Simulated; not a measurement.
# Polymorphs of YB6

Level of theory: DFT PBE, scalar-relativistic, plane waves, PAW. Settings: cutoff 420 eV, Γ-centred meshes spaced at most about 0.3 Å⁻¹, and about 0.25 Å⁻¹ or finer for metals (2π included), Gaussian smearing. No spin polarisation.

Energies over the elements count from the elements' standard structures at the same level, with no fitted energy shifts.

Temperature and zero-point effects are left out. Only the structures computed here compete, so a lower one can exist.

Invented guesses and database cells were relaxed alike, and ends that match in structure were merged. ΔE counts from the first row. Coordination counts B atoms around Y (those within 1.25 times the shortest such distance or 1.15 times the sum of covalent radii). The ends were matched against large subsets of the Crystallography Open Database and the Materials Project, so a missing match doesn't prove that a structure is unreported.

```
#                reached from  type and space group  atoms  Å³/atom  coordination  ΔE (meV/atom)  gap on mesh (eV)  in databases
1  a cell as deposited in COD       Pm-3m (No. 221)      7      9.8          Y 24              0              0.00           COD
2                 random cell         Cmm2 (No. 35)      7     10.0          Y 18            474              0.00      no match
3                 random cell      P4/mmm (No. 123)      7      8.8          Y 16            491              0.00      no match
```

The lowest: Space group Pm-3m (No. 221), cubic, a = 4.097 Å. Around Y lie 24 B at 3.01 Å; around B lie 1 B at 1.63 Å, 4 B at 1.74 Å, 1 B at 2.47 Å and 4 Y at 3.01 Å. Its energy over the elements is −0.41 eV/atom. It is a structure that the Crystallography Open Database (COD) lists.

```
Y B
1.0
     4.09731    0.00000    0.00000
     0.00000    4.09731    0.00000
     0.00000    0.00000    4.09731
Y B
1 6
Cartesian
  0.0000 0.0000 0.0000
  0.8151 2.0487 2.0487
  2.0487 0.8151 2.0487
  3.2822 2.0487 2.0487
  2.0487 3.2822 2.0487
  2.0487 2.0487 0.8151
  2.0487 2.0487 3.2822
```

The second: Space group Cmm2 (No. 35), orthorhombic, a = 5.747 Å, b = 7.205 Å, c = 3.382 Å. Around Y lie 2 B at 2.44 Å, 8 B at 2.62–2.79 Å and 8 B at 3.03–3.15 Å; B on a site of symmetry 2 has 2 B at 1.62 Å, 2 B at 1.93 Å and 2 Y at 2.62 Å; around B on a site of symmetry m lie 2 B at 1.62 Å, 2 B at 1.79–1.87 Å, 1 Y at 2.44 Å and 1 Y at 2.79 Å; B on a second site of symmetry m has 5 B at 1.79–1.93 Å and 1 Y at 2.71 Å. Counting B atoms around Y, the first has Y 24 and the second has Y 18. The first and the second both hold B–B bonds in all directions. Cells relaxed within their symmetry can be saddle points. Some candidate types were left out of the draw beforehand, so a known form may be missing.
